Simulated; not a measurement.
# NaBiO2: energy from the work of forces and stress

```yaml
crystal:
  lattice:
    - [3.69585, -3.62770, 0.00000]
    - [3.69585, 3.62770, 0.00000]
    - [-3.59670, 0.00000, 4.65459]
  atoms:
    - { symbol: Na, position: [0.37450, 0.62550, 0.25000] }
    - { symbol: Na, position: [0.62550, 0.37450, 0.75000] }
    - { symbol: Bi, position: [0.88340, 0.11660, 0.25000] }
    - { symbol: Bi, position: [0.11660, 0.88340, 0.75000] }
    - { symbol: O, position: [0.86450, 0.71510, 0.25080] }
    - { symbol: O, position: [0.28490, 0.13550, 0.24920] }
    - { symbol: O, position: [0.13550, 0.28490, 0.74920] }
    - { symbol: O, position: [0.71510, 0.86450, 0.75080] }
```

All numbers below come from an electronic-structure code, DFT PBEsol, scalar-relativistic, plane waves, PAW.

Cutoff 420 eV; k points 6×6×6 on the computed 8-atom cell (Γ-centred); Gaussian smearing, width 0.02 eV; no spin polarisation.

At the start the stress (GPa, compression positive, xx yy zz yz xz xy) is 1.13 0.98 -0.23 0.00 -0.01 0.00 and the forces (eV/Å) are Na1 (0.00, 0.02, 0.00); Na2 (0.00, -0.02, 0.00); Bi3 (0.00, 0.44, 0.00); Bi4 (0.00, -0.44, 0.00); O5 (-0.27, -0.23, -0.01); O6 (0.27, -0.23, 0.01); O7 (0.27, 0.23, 0.01); O8 (-0.27, 0.23, -0.01). Each variant moves atoms by u and then strains the cell by ε, so an atom ends at (r + u)(1 + ε); shears are tensor components, each standing twice in ε. The starting volume is 124.81 Å³.

Variant 1: strain (xx yy zz yz xz xy, %) 4.34 3.98 5.15 0.08 -0.37 -1.00, moves (Å) Na1 (-0.033, -0.029, 0.030); Na2 (0.007, 0.018, -0.034); Bi3 (-0.002, 0.007, 0.012); Bi4 (0.010, 0.001, -0.004); O5 (0.004, 0.023, 0.011); O6 (0.007, 0.020, -0.011); O7 (-0.011, -0.023, -0.003); O8 (0.018, -0.018, -0.002). There the stress is -8.18 -6.90 -10.18 -0.25 1.46 1.27 GPa and the forces (eV/Å) are Na1 (0.04, 0.05, -0.05); Na2 (0.00, -0.04, 0.06); Bi3 (0.33, -1.51, -0.20); Bi4 (-0.43, 1.28, 0.16); O5 (0.20, 0.16, 0.34); O6 (-0.44, 0.40, -0.34); O7 (-0.01, -0.04, -0.40); O8 (0.33, -0.31, 0.43).

Variant 2: strain (xx yy zz yz xz xy, %) 4.51 4.53 4.01 0.50 -0.18 -0.50, moves (Å) Na1 (-0.026, 0.020, -0.015); Na2 (0.015, -0.052, 0.037); Bi3 (0.041, -0.042, 0.017); Bi4 (0.021, 0.006, 0.016); O5 (0.059, 0.037, 0.021); O6 (-0.014, -0.013, -0.049); O7 (-0.039, -0.022, -0.029); O8 (-0.057, 0.067, 0.002). There the stress is -7.04 -6.06 -8.08 -0.30 1.04 1.76 GPa and the forces (eV/Å) are Na1 (0.07, -0.01, 0.09); Na2 (0.02, 0.02, -0.07); Bi3 (-0.08, -0.49, -0.38); Bi4 (-0.74, 1.33, -0.16); O5 (-0.07, -0.16, 0.20); O6 (-0.02, 0.07, -0.19); O7 (0.05, -0.07, 0.07); O8 (0.77, -0.68, 0.44).

Variant 3: strain (xx yy zz yz xz xy, %) -3.99 2.10 1.91 0.00 0.60 0.00, moves (Å) Na1 (0.000, 0.010, 0.000); Na2 (0.000, -0.010, 0.000); Bi3 (0.000, 0.052, 0.000); Bi4 (0.000, -0.052, 0.000); O5 (0.003, -0.002, -0.020); O6 (-0.003, -0.002, 0.020); O7 (-0.003, 0.002, 0.020); O8 (0.003, 0.002, -0.020). There the stress is 2.49 -2.84 -4.38 0.00 -0.02 0.00 GPa and the forces (eV/Å) are Na1 (0.00, -0.01, 0.00); Na2 (0.00, 0.01, 0.00); Bi3 (0.00, -0.56, 0.00); Bi4 (0.00, 0.56, 0.00); O5 (-0.35, -0.15, 0.35); O6 (0.35, -0.15, -0.35); O7 (0.35, 0.15, -0.35); O8 (-0.35, 0.15, 0.35).

Variant 4: strain (xx yy zz yz xz xy, %) 3.04 5.03 5.91 0.00 -4.00 0.00, moves (Å) Na1 (0.000, -0.027, 0.000); Na2 (0.000, 0.033, 0.000); Bi3 (0.000, 0.014, 0.000); Bi4 (0.000, -0.018, 0.000); O5 (-0.014, -0.005, 0.023); O6 (0.014, -0.005, -0.023); O7 (0.026, 0.004, -0.032); O8 (-0.026, 0.004, 0.032). There the stress is -10.08 -9.53 -10.93 0.00 4.84 0.00 GPa and the forces (eV/Å) are Na1 (0.00, 0.09, 0.00); Na2 (0.00, -0.09, 0.00); Bi3 (0.00, -2.02, 0.00); Bi4 (0.00, 2.10, 0.00); O5 (0.30, 0.40, 0.26); O6 (-0.30, 0.40, -0.26); O7 (-0.38, -0.44, -0.20); O8 (0.38, -0.44, 0.20).

Problem. Estimate each change of free energy from forces and stresses by the trapezoid rule along the path (r + tu)(1 + tε), t from 0 to 1, and compare with the computed change.

Solution. The derivative of the energy along the path is −F·u(1 + tε) for the atoms and −V σ(1 + tε)⁻¹ : ε for the cell, with F, σ and V taken at t (σ positive in compression; 1 eV/Å³ = 160.2 GPa). Averaging t = 0 and t = 1 gives, in meV per atom:
```json
{"variant": "1", "work on atoms": "1.2", "work on cell": "59.3", "sum": "60.5", "computed": "66.4"}
{"variant": "2", "work on atoms": "8.1", "work on cell": "45.6", "sum": "53.6", "computed": "60.6"}
{"variant": "3", "work on atoms": "2.8", "work on cell": "13.3", "sum": "16.1", "computed": "16.0"}
{"variant": "4", "work on atoms": "3.1", "work on cell": "90.7", "sum": "93.8", "computed": "103.3"}
```

The rule is exact for a quadratic energy surface and overshoots a term ct³ by c/2, so the difference between the last two columns measures the net anharmonic part along the path (terms of opposite sign can cancel, and the finite basis adds a little): 1 to 11 % here.

Spin–orbit coupling is left out, which can shift energies with elements as heavy as these.

Cost: 5 runs of about 4 core-minutes in all, on Arm Neoverse V1 (shared hosts).